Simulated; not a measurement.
ZrO2: equation of state with PBEsol

The system is ZrO2.

```
Zr O
1.0
     5.14870    0.00000    0.00000
     0.00000    5.20230    0.00000
    -0.84776    0.00000    5.25516
Zr O
4 8
Direct
  0.27620 0.46030 0.70900
  0.72380 0.96030 0.79100
  0.72380 0.53970 0.29100
  0.27620 0.03970 0.20900
  0.06940 0.16850 0.84630
  0.93060 0.66850 0.65370
  0.93060 0.83150 0.15370
  0.06940 0.33150 0.34630
  0.44900 0.74410 0.97920
  0.55100 0.24410 0.52080
  0.55100 0.25590 0.02080
  0.44900 0.75590 0.47920
```

```
Program             : unnamed code
Task                : equation of state
Functional          : PBEsol
Potentials or basis : built-in PAW
Cutoff              : 420 eV
Density cutoff      : 1680 eV
k mesh              : 5 × 5 × 5
Occupations         : fermi-dirac, width 0.05 eV
Spin                : spin-orbit coupling, no magnetisation
```

The equilibrium volume is 11.64 Å³/atom, the bulk modulus at fixed shape and positions is 239 GPa and the pressure derivative of the bulk modulus is 4.2.

Energy against volume, from the lowest point:
| volume (Å³/atom) | energy (meV/atom) |
| --- | --- |
| 11.026 | 26.13 |
| 11.261 | 9.30 |
| 11.495 | 0.89 |
| 11.730 | 0.00 |
| 11.965 | 5.91 |
| 12.199 | 17.96 |

All runs of the series together: 12 min on 2 threads of Intel(R) Xeon(R) Platinum 8259CL CPU @ 2.50GHz (Skylake/Cascade Lake) (shared host).

Caveat: the cell was scaled at fixed shape and fractional positions, which overstates the stiffness of a crystal with free parameters, most of all of layers and chains.
